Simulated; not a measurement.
Input and command of a calculation (plane waves; scalar-relativistic PAW potentials unless the input names others):

```yaml
crystal:
  lattice:
    - [3.1283612161, 0.0, 0.0]
    - [0.0, 3.1283612161, 0.0]
    - [0.0, 0.0, 3.1283612161]
  atoms:
    - { symbol: Ag, position: [0.0, 0.0, 0.0] }
    - { symbol: Ag, position: [0.5, 0.5, 0.5] }
basis:
  ecutwfc: 420
kpoints:
  mp_grid: { grid: [16, 16, 16] }
hamiltonian:
  xc: pbesol
scf:
  occupations: { method: gaussian, width: 0.1 }
  mixing: { algorithm: broyden, beta: 1.5, ndim: 1, preconditioner: none }
  max_iter: 60
output:
  forces: true
  eigenvalues: true
  stress: true
```

```bash
dft run input.yaml --threads 1 --pin off --max-ram 2560MiB --backend cpu --events-out ev --progress --plain --runs-dir out
```

Problem. What will the program do with this input?

Solution. The program refuses it, because of mixing far too strong (scf.mixing: not typed → {"algorithm": "broyden", "beta": 1.5, "ndim": 1, "preconditioner": "none"}). Without that key it is accepted.

Abridged log:
```
Error: invalid value for `scf.mixing.beta`: must be finite and in (0, 1]; got 1.5
```